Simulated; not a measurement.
YS: convergence with basis error

Crystal: YS.

```
Y S
1.0
     0.00000    2.74365    2.74365
     2.74365    0.00000    2.74365
     2.74365    2.74365    0.00000
Y S
1 1
Direct
  0.50000 0.50000 0.50000
  0.00000 0.00000 0.00000
```

```yaml
Program: an electronic-structure code
Task: convergence study
Functional: LDA
Potentials_or_basis: all-electron LAPW, scalar-relativistic
Cutoff: 124 eV (chosen from the basis error)
Basis_error_allowed: 0.03 eV/atom
k_mesh: 8 × 8 × 8
Occupations: fermi-dirac, width 0.05 eV
Spin: no spin polarisation
```

These are the settings of the first run; the series varies basis error, with any setting tied to it.

Hardware: 1 thread of Arm Neoverse V2 (shared host).

```csv
basis error,"energy less the tightest run, at zero smearing (meV/atom)",SCF cycles,CPU time (s),peak memory (GiB)
0.03 eV/atom,7.33,9,2.7,0.21
0.01 eV/atom,2.49,9,2.9,0.23
0.003 eV/atom,0.75,9,3.6,0.24
0.001 eV/atom,0.22,9,4.5,0.26
0.0003 eV/atom,0.04,9,5.5,0.28
0.0001 eV/atom,0.00,9,7.5,0.27
```

Against the tightest run, the energy stays within 1 meV/atom from 0.003 eV/atom on. The tightest run that finished is the yardstick and may itself not be fully converged.

The runs don't all hold the same shells in valence.
